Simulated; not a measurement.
**TiSe: response to strain**

TiSe is deformed so: zz strain of +1 %. What stress and forces result, by LAPW, PAW and all-electron datasets made for the crystal?

Program: an electronic-structure code. Level of theory: DFT PBEsol, scalar-relativistic. These are calculated values, not measurements.

### Step 1. The system as given

The structure is hexagonal, space group P6_3/mmc (No. 194). The conventional cell has a = 3.559 Å, b = 3.559 Å, c = 6.220 Å, α = 90.00°, β = 90.00°, γ = 120.00°. Ti (site symmetry -3m) has 6 Se at 2.58 Å in its first shell of neighbours. Se (site symmetry -6m2) has 6 Ti at 2.58 Å in its first shell of neighbours.

Coordinates:

```cif
data_structure
_symmetry_space_group_name_H-M 'P 1'
_symmetry_Int_Tables_number 1
_cell_length_a 3.5590
_cell_length_b 3.5590
_cell_length_c 6.2200
_cell_angle_alpha 90.000
_cell_angle_beta 90.000
_cell_angle_gamma 120.000
_cell_volume 68.23
loop_
_atom_site_label
_atom_site_type_symbol
_atom_site_fract_x
_atom_site_fract_y
_atom_site_fract_z
_atom_site_occupancy
Ti1 Ti 0.00000 0.00000 0.00000 1
Ti2 Ti 0.00000 0.00000 0.50000 1
Se1 Se 0.33333 0.66667 0.25000 1
Se2 Se 0.66667 0.33333 0.75000 1
```

Atoms are numbered in the order of the input: Ti1, Ti2, Se3, Se4.

### Step 2. The deformed structure

Space group P6_3/mmc before, P6_3/mmc after.

### Step 3. Full-potential LAPW

input.yaml reads:

```yaml
crystal:
  lattice:
    - [3.5589980895, 0.0, 0.0]
    - [-1.7794990448, 3.0821827575, 0.0]
    - [0.0, 0.0, 6.2822]
  atoms:
    - { symbol: Ti, position: [0.0, 0.0, 0.0] }
    - { symbol: Ti, position: [0.0, 0.0, 0.5] }
    - { symbol: Se, position: [0.3333333333, 0.6666666667, 0.25] }
    - { symbol: Se, position: [0.6666666667, 0.3333333333, 0.75] }
kpoints:
  mp_grid: { grid: [11, 11, 6] }
  band_path:
    path:
      - [0.0, 0.0, 0.0]
      - [0.5, 0.0, 0.0]
      - [0.3333333333, 0.3333333333, 0.0]
      - [0.0, 0.0, 0.0]
      - [0.0, 0.0, 0.5]
      - [0.5, 0.0, 0.5]
      - [0.3333333333, 0.3333333333, 0.5]
      - [0.0, 0.0, 0.5]
      - [0.5, 0.0, 0.5]
    npoints: 5
scf:
  occupations: { method: fermi_dirac, width: 0.05 }
hamiltonian:
  xc: pbesol
  pseudopotentials: { kind: all_electron, lapw: { basis_error: 0.0005 } }
output:
  forces: true
  stress: true
  eigenvalues: true
```

Run with:

```bash
$ dft run input.yaml --threads 1 --pin off --max-ram 4096MiB --backend cpu --events-out ev --progress --plain --runs-dir out
```

Output, shortened:

```text
LAPW: plane waves up to 8.675 Å⁻¹, error target 5.0e-4 eV per atom; small_component_spin mean_spin; Ti in spheres of 1.305 Å, 12 of its electrons in bands, Dirac shells []; Se in spheres of 1.282 Å, 24 of its electrons in bands, Dirac shells []
[...]
Pseudopotentials: kind: all_electron
Pseudopotential: Ti, LAPW, valence charge 12, Koelling and Harmon's equation, gaussian nucleus
Pseudopotential: Se, LAPW, valence charge 24, Koelling and Harmon's equation, gaussian nucleus
Functional definition: PBEsol
[...]
Crystal: 4 atoms, lattice volume = 68.912 Å³
Basis set: ecut = 286.7102031797869 eV, 737 PW (Γ), exchange–correlation at level 2
Bands: 44, of which v1, the nominal top of the filled ones, is band 36 counted from 1 (35 counted from 0)
Symmetry: 24 space group operations
Space group: P63/mmc (ITA 194), of the structure as read, at distance tolerance 4.1e-5 Å
k-points: 64 of 726
[...]
SCF iter   1: F=—  HF=-178581.499565 eV  |F-HF|=—  |Δ(HF+E_count)|=         —  Δρ=1.74e-2  dr2=2.48e-1  ethr=3.42e-4  ⟨swp⟩=2.7  Hψ=18701  notcnv=0
[...]
the basis was enlarged: its passes take 313.5 KiB over the memory plan, 1 of 1 planned eigensolver slots
[...]
SCF iter  10: F=-178581.365710 eV  HF=-178581.365710 eV  |F-HF|=1.47e-8  |Δ(HF+E_count)|=   6.85e-8  Δρ=4.39e-6  dr2=2.03e-8  ethr=4.22e-10  ⟨swp⟩=2.0  Hψ=8588  notcnv=0
[...]
NSCF: frozen V_eff on 41 k-points
SCF converged after 10 iterations
Free energy (F): -178581.365710 eV
[...]
E sigma→0 (E₀):  -178581.349074 eV
Entropy (-TS):   -0.033272 eV (-8.318 meV/atom)
Fermi energy:    15.030026 eV
[...]
--- Forces (eV/Å), atoms counted from 1 ---
  atom   1  Ti     0.00000000     0.00000000     0.00000000
  atom   2  Ti    -0.00000000    -0.00000000    -0.00000000
  atom   3  Se     0.00000000    -0.00000000     0.00000000
  atom   4  Se    -0.00000000     0.00000000    -0.00000000
[...]
--- Stress (GPa, compression-positive) ---
       -5.037214       0.000000       0.000000
        0.000000      -5.037214       0.000000
        0.000000       0.000000       3.780406
  P = ⅓ Tr σ = -2.0980 GPa (-20.980 kbar)
--- Band table (eV; the first three rows and the last of 64) ---
[...]
```

It took 86 s on 1 thread of Arm Neoverse V1, shared host; peak memory 0.68 GiB.

In short: pressure -2.10 GPa; no gap.

### Step 4. PAW with frozen cores

input.yaml reads:

```yaml
crystal:
  lattice:
    - [3.5589980895, 0.0, 0.0]
    - [-1.7794990448, 3.0821827575, 0.0]
    - [0.0, 0.0, 6.2822]
  atoms:
    - { symbol: Ti, position: [0.0, 0.0, 0.0] }
    - { symbol: Ti, position: [0.0, 0.0, 0.5] }
    - { symbol: Se, position: [0.3333333333, 0.6666666667, 0.25] }
    - { symbol: Se, position: [0.6666666667, 0.3333333333, 0.75] }
kpoints:
  mp_grid: { grid: [11, 11, 6] }
scf:
  occupations: { method: fermi_dirac, width: 0.05 }
hamiltonian:
  xc: pbesol
  pseudopotentials: { kind: paw }
output:
  forces: true
  stress: true
  eigenvalues: true
  efg: { contact_densities: true }
  write_density: true
  write_potential: true
  elf: true
  volumetric_format: npy
```

Run with:

```bash
$ dft run input.yaml --threads 1 --pin off --max-ram 4096MiB --backend cpu --events-out ev --progress --plain --runs-dir out
```

Output, shortened:

```text
[...]
Pseudopotentials: kind: paw
Pseudopotential: Ti, paw, valence charge 12, recommended cutoff 420 eV (normal)
Pseudopotential: Se, paw, valence charge 16, recommended cutoff 420 eV (normal)
[... 1 set-up line as earlier in the session ...]
[...]
Crystal: 4 atoms, lattice volume = 68.912 Å³
Basis set: ecut = 420 eV, 1323 PW (Γ), exchange–correlation on 48×48×90 points (8 copies of the dense FFT grid, shifted against one another)
Bands: 34, of which v1, the nominal top of the filled ones, is band 28 counted from 1 (27 counted from 0)
[... 2 set-up lines as earlier in the session ...]
k-points: 64 of 726
[...]
SCF iter   1: F=—  HF=-15800.811926 eV  |F-HF|=—  |Δ(HF+E_count)|=         —  Δρ=6.27e-3  dr2=2.49e-2  ethr=1.77e-3  ⟨swp⟩=5.6  Hψ=8166  notcnv=0
[...]
--- Stress (GPa, compression-positive) ---
       -5.032420      -0.000000       0.000000
        0.000000      -5.032420       0.000000
        0.000000       0.000000       3.794821
  P = ⅓ Tr σ = -2.0900 GPa (-20.900 kbar)
--- PAW observables at the nuclei: V_zz in 10²¹ V/m², potentials from the cell's mean, atoms counted from 1 ---
  atom   1  Ti V_zz =    -2.711416   η = 0.0000   by run symmetry: allowed
            electrostatic potential = -2531.442002 V   contact ρ = 56632.347652 e/Å³
  atom   2  Ti V_zz =    -2.711416   η = 0.0000   by run symmetry: allowed
            electrostatic potential = -2531.442002 V   contact ρ = 56632.347652 e/Å³
  atom   3  Se V_zz =    +1.482635   η = 0.0000   by run symmetry: allowed
            electrostatic potential = -4714.479414 V   contact ρ = 262383.650371 e/Å³
  atom   4  Se V_zz =    +1.482635   η = 0.0000   by run symmetry: allowed
            electrostatic potential = -4714.479414 V   contact ρ = 262383.650371 e/Å³
--- Band table (eV; the first three rows and the last of 64) ---
[...]
```

Run time: 13 s. Hardware: 1 thread of Arm Neoverse V1, shared host; peak memory 0.46 GiB.

Read from it: pressure -2.09 GPa; no gap; Vzz Ti1 -2.71 (η = 0.00), Se3 1.48 (η = 0.00) (10²¹ V/m²).

Density in a lattice plane of the grid's cell (edges 3.56 and 6.28 Å, at 0.000 of the third edge), which holds Ti.

Values in e/Å³, 12 rows by 6 columns:
```
 4.99  1.21  0.20  0.19  0.20  1.21
 0.34  0.24  0.28  0.35  0.28  0.24
 0.17  0.20  0.35  0.47  0.34  0.20
 0.34  0.24  0.28  0.35  0.28  0.24
 4.99  1.21  0.20  0.19  0.20  1.21
10.20  3.65  0.19  0.13  0.19  3.65
 4.99  1.21  0.20  0.19  0.20  1.21
 0.34  0.24  0.28  0.35  0.28  0.24
 0.17  0.20  0.34  0.47  0.35  0.20
 0.34  0.24  0.28  0.35  0.28  0.24
 4.99  1.21  0.20  0.19  0.20  1.21
10.20  3.65  0.19  0.13  0.19  3.65
```
Columns run along the first of these edges and rows up along the second, over one cell in 6 and 12 even steps from the bottom left corner. Atoms in the plane (fractional): Ti at (0.00, 0.00), Ti at (0.00, 0.50).

ELF in the same plane.

Values, 12 rows by 6 columns:
```
0.60 0.42 0.19 0.45 0.19 0.42
0.16 0.15 0.55 0.66 0.55 0.15
0.26 0.36 0.66 0.69 0.66 0.36
0.16 0.15 0.55 0.66 0.55 0.15
0.60 0.42 0.19 0.45 0.19 0.42
0.00 0.66 0.09 0.25 0.09 0.66
0.60 0.42 0.19 0.45 0.19 0.42
0.16 0.15 0.55 0.66 0.55 0.15
0.26 0.36 0.66 0.69 0.66 0.36
0.16 0.15 0.55 0.66 0.55 0.15
0.60 0.42 0.19 0.45 0.19 0.42
0.00 0.66 0.09 0.25 0.09 0.66
```
Columns run along the first of these edges and rows up along the second, over one cell in 6 and 12 even steps from the bottom left corner. Atoms in the plane (fractional): Ti at (0.00, 0.00), Ti at (0.00, 0.50).

Both are smooth fields of the valence electrons: close to the nuclei they are not physical.

Outside the cores ELF peaks at 0.80 in the shell around Se, 0.9 Å from Se.

### Step 5. Datasets made for this crystal

input.yaml, as its differences from that of step 4:

```diff
@@ -16,3 +16,3 @@
   xc: pbesol
-  pseudopotentials: { kind: paw }
+  pseudopotentials: { kind: all_electron, datasets: crystal }
 output:
@@ -22,5 +22 @@
   efg: { contact_densities: true }
-  write_density: true
-  write_potential: true
-  elf: true
-  volumetric_format: npy
```

Run with:

```bash
$ dft run input.yaml --threads 1 --pin off --max-ram 4096MiB --backend cpu --events-out ev --progress --plain --runs-dir out
```

Output:

```text
hamiltonian.pseudopotentials.datasets: crystal makes datasets for this crystal and solves the spheres of its atoms anew in each pass: cutoff 260.0 eV, the density's 1040.0 eV; for an error of 0.50 meV an atom under PBE, 2.0 meV for the cell; an energy difference from a run of another recipe may be off by several times the error for the cell, under r2SCAN by more, where some 0.1 meV an atom stays at smaller errors; Ti in spheres of 1.376 Å, 4 of its electrons in bands, 8 on its site; Se in spheres of 1.207 Å, 6 of its electrons in bands, 10 on its site; only band paths and densities of states list, in semicore columns, the levels of the semicore shells that are solved separately: 3s of Ti, 3p of Ti, 3d of Se
band count auto-derived: 21 (N_el = 20.0; filled up to band 10; 14 by the electrons, moments and atoms)
Engine: dft
[... 1 set-up line as earlier in the session ...]
Pseudopotential: Ti, paw, valence charge 12, recommended cutoff 260 eV (normal), Koelling and Harmon's equation, gaussian nucleus
Pseudopotential: Se, paw, valence charge 16, recommended cutoff 260 eV (normal), Koelling and Harmon's equation, gaussian nucleus
[... 1 set-up line as earlier in the session ...]
  exchange = pbesol_x
  correlation = pbesol_c
Crystal: 4 atoms, lattice volume = 68.912 Å³
Basis set: ecut = 260 eV, 677 PW (Γ), exchange–correlation on 40×40×72 points (8 copies of the dense FFT grid, shifted against one another)
Bands: 21, of which v1, the nominal top of the filled ones, is band 10 counted from 1 (9 counted from 0)
[... 2 set-up lines as earlier in the session ...]
k-points: 64 of 726
Non-local potential: Ti, projectors of the file, l = 0: 1, l = 1: 1, l = 2: 2
Non-local potential: Se, projectors of the file, l = 0: 1, l = 1: 1
PAW form: soft (Blöchl's): semilocal exchange-correlation on the pseudo side does not see the compensation charge
PAW one-centre angular grid: Ti, 590 points (default); XC on its mesh's 1951 points in the sphere
PAW one-centre angular grid: Se, 110 points (default); XC on its mesh's 1859 points in the sphere
Initial density: superposition of atomic densities (neutral atoms: chi_scale 0, normalization atom)
Initial wavefunctions: pseudopotential atomic-orbital guess
Functional: x = pbesol(κ = 0.804, μ = 0.12345679012345678), c = pbesol(β = 0.046)
iter 1 solved again at ethr=1.83e-3 eV; its pass at ethr=1.00e-1 eV (dr2=3.66e-1 eV) is discarded
SCF iter   1: F=—  HF=-178581.355260 eV  |F-HF|=—  |Δ(HF+E_count)|=         —  Δρ=2.45e-2  dr2=4.04e-1  ethr=1.83e-3  ⟨swp⟩=3.6  Hψ=8511  notcnv=0
preconditioner: auto → Kerker (q_TF=auto, 2.220 Å⁻¹)  [metal: Δε(μ)=0.020 eV  Ē_g=8.949 eV  σ=0.050 eV  W_gap=0.10  n_scr=10 (ndim 8)  ℏωp=20.0 eV  f_vac=0.000  D(μ)=3.89/eV (n_scr^D=36)]
SCF iter   2: F=—  HF=-178581.380493 eV  |F-HF|=—  |Δ(HF+E_count)|=   2.52e-2  Δρ=1.32e-2  dr2=1.25e-1  ethr=1.83e-3  ⟨swp⟩=3.1  Hψ=2993  notcnv=0  defer=2
SCF iter   3: F=—  HF=-178581.368908 eV  |F-HF|=—  |Δ(HF+E_count)|=   1.16e-2  Δρ=5.04e-3  dr2=1.98e-2  ethr=6.26e-4  ⟨swp⟩=3.1  Hψ=2828  notcnv=0  defer=3
SCF iter   4: F=—  HF=-178581.365601 eV  |F-HF|=—  |Δ(HF+E_count)|=   3.31e-3  Δρ=2.11e-3  dr2=3.81e-3  ethr=9.90e-5  ⟨swp⟩=2.6  Hψ=3539  notcnv=0  defer=8
iter 5 solved again at ethr=1.52e-6 eV; its pass at ethr=1.91e-5 eV (dr2=3.03e-4 eV) is discarded
SCF iter   5: F=—  HF=-178581.366178 eV  |F-HF|=—  |Δ(HF+E_count)|=   5.77e-4  Δρ=5.37e-4  dr2=3.03e-4  ethr=1.52e-6  ⟨swp⟩=3.0  Hψ=5099  notcnv=0  defer=3
SCF iter   6: F=—  HF=-178581.366169 eV  |F-HF|=—  |Δ(HF+E_count)|=   8.78e-6  Δρ=2.01e-4  dr2=4.56e-5  ethr=1.51e-6  ⟨swp⟩=2.0  Hψ=2070  notcnv=0  defer=3
SCF iter   7: F=—  HF=-178581.366167 eV  |F-HF|=—  |Δ(HF+E_count)|=   2.33e-6  Δρ=6.75e-5  dr2=3.73e-6  ethr=2.28e-7  ⟨swp⟩=3.2  Hψ=2344  notcnv=0  defer=3
SCF iter   8: F=—  HF=-178581.366166 eV  |F-HF|=—  |Δ(HF+E_count)|=   1.41e-7  Δρ=2.48e-5  dr2=5.33e-7  ethr=1.87e-8  ⟨swp⟩=2.7  Hψ=2153  notcnv=0  defer=2
SCF iter   9: F=-178581.366166 eV  HF=-178581.366166 eV  |F-HF|=4.51e-9  |Δ(HF+E_count)|=   1.49e-7  Δρ=3.21e-6  dr2=6.80e-9  ethr=2.67e-9  ⟨swp⟩=3.0  Hψ=2321  notcnv=0  defer=2
SCF 1 converged in 9 iterations: F = -178581.366158 eV  dr2 = 6.80e-9
  Residual-converged pass: ⟨swp⟩=4.2  Hψ=3306  notcnv=0  max |occ|·‖R‖ = 6.6e-6 eV (tolerance 6.7e-6 eV)  dr2=7.35e-9  dr2_onsite=7.39e-9  max |Δocc| = 2.5e-9
SCF converged after 9 iterations
Free energy (F): -178581.366158 eV
Harris-Foulkes:  -178581.366158 eV  (|F-HF|=4.51e-9)
Internal energy: -178581.332886 eV  (E = F + TS)
E sigma→0 (E₀):  -178581.349522 eV
Entropy (-TS):   -0.033272 eV (-8.318 meV/atom)
Past the cutoff: the bands carry plane waves up to 1.75 times it, of which those up to 1.5 times it add -0.000140 eV an atom, each by itself; the spheres take 0.000086 eV an atom off the energy for waves past 1.75 times it
By the cutoff:   a pressure is off by up to 0.006 GPa (1.2 times the spheres' own share and the shells' term, over an atom's volume, and 0.004 GPa: a bound that held against runs at twice the plane waves)
Past the cutoffs: a stress includes 0.0021 GPa for waves and charges beyond them, in addition to the slope of what the spheres take
In the spheres:  the bands' charges fall short by 3.8e-6 e at most (sound up to 1e-3), those of shells solved beside the bands by 4.1e-7 e (sound up to 5e-4)
Fermi energy:    15.030059 eV
--- Per-component energies (eV) ---
  The terms above E_closure are by the made datasets' own strengths, without shells solved beside the bands.
--- Forces (eV/Å), atoms counted from 1 ---
  atom   1  Ti    -0.00000000     0.00000000    -0.00000000
  atom   2  Ti     0.00000000     0.00000000     0.00000000
  atom   3  Se     0.00000000    -0.00000000    -0.00000000
  atom   4  Se    -0.00000000     0.00000000     0.00000000
  max |Σ_I F_I| component: 9.25e-18 eV/Å
--- Stress (GPa, compression-positive) ---
       -5.038384       0.000000       0.000000
        0.000000      -5.038384       0.000000
        0.000000       0.000000       3.778609
  P = ⅓ Tr σ = -2.0994 GPa (-20.994 kbar)
  It holds what live shells' own plane waves past their cutoff add
--- PAW observables at the nuclei: V_zz in 10²¹ V/m², potentials from the cell's mean, atoms counted from 1 ---
  atom   1  Ti V_zz =    -2.701061   η = 0.0000   by run symmetry: allowed
            electrostatic potential = -2530.050455 V   contact ρ = 56679.277930 e/Å³
  atom   2  Ti V_zz =    -2.701061   η = 0.0000   by run symmetry: allowed
            electrostatic potential = -2530.050455 V   contact ρ = 56679.277930 e/Å³
  atom   3  Se V_zz =    +1.503368   η = 0.0000   by run symmetry: allowed
            electrostatic potential = -4712.801140 V   contact ρ = 262451.625959 e/Å³
  atom   4  Se V_zz =    +1.503368   η = 0.0000   by run symmetry: allowed
            electrostatic potential = -4712.801140 V   contact ρ = 262451.625959 e/Å³
--- Band table (eV; the first three rows and the last of 64) ---
  k-point 0: bands = ["-0.7565", "0.5945", "7.4457", "10.9197", "10.9197", "12.6638", "13.1613", "13.4107", "13.4107", "14.6275", "14.6275", "14.6291", "14.6291", "16.1876", "16.1876", "17.2822", "18.2728", "18.3401", "18.9567"]
  k-point 1: bands = ["-0.6836", "0.4777", "7.7023", "11.0102", "11.0102", "11.8224", "12.9690", "12.9690", "13.7474", "14.6948", "14.6948", "15.0720", "15.0720", "16.1621", "16.1621", "16.7829", "18.7105", "18.7454", "18.7454"]
  k-point 2: bands = ["-0.4754", "0.1857", "8.4086", "10.6203", "11.2787", "11.2787", "12.2981", "12.2981", "14.4175", "14.8853", "14.8853", "15.3738", "15.3738", "15.9603", "16.5038", "16.5038", "18.1626", "18.1626", "19.4521"]
  k-point 63: bands = ["0.9130", "0.9130", "8.6851", "8.6851", "9.5851", "9.5851", "10.3968", "10.3968", "14.6829", "14.6829", "15.8965", "15.8965", "16.3636", "16.3636", "16.6618", "16.6618", "18.8041", "18.8041", "20.0124"]
```

Run time: 24 s. Hardware: 1 thread of Arm Neoverse V1, shared host; peak memory 0.73 GiB.

This run gives: pressure -2.10 GPa; no gap; Vzz Ti1 -2.70 (η = 0.00), Se3 1.50 (η = 0.00) (10²¹ V/m²).

### Step 6. Side by side

Stress (GPa, compression positive):

| method | xx | yy | zz | yz | xz | xy |
| --- | --- | --- | --- | --- | --- | --- |
| LAPW | -5.04 | -5.04 | 3.78 | 0.00 | 0.00 | 0.00 |
| PAW | -5.03 | -5.03 | 3.79 | 0.00 | 0.00 | 0.00 |
| crystal datasets | -5.04 | -5.04 | 3.78 | 0.00 | 0.00 | 0.00 |

| method | pressure (GPa) | Vzz Ti1 (10²¹ V/m²) | Vzz Se3 (10²¹ V/m²) | SCF cycles, by the record's count |
| --- | --- | --- | --- | --- |
| LAPW | -2.10 | – | – | 10 |
| PAW | -2.09 | -2.71 | 1.48 | 7 |
| crystal datasets | -2.10 | -2.70 | 1.50 | 9 |

### Step 7. Summary of results

| quantity | value |
| --- | --- |
| pressure | LAPW -2.10, PAW -2.09, crystal datasets -2.10 GPa |
| largest shear or deviatoric stress (LAPW) | 5.88 GPa |

In words: The largest part of the stress beyond the pressure is 5.88 GPa in size, in the zz component; the atoms are carried along and not relaxed. No run of the undeformed cell stands beside it, so pressure and stress hold what the given cell had before the change, as far as its symmetry allows. PAW: stress within 0.02 GPa of LAPW. Crystal datasets: stress within 0.01 GPa of LAPW.
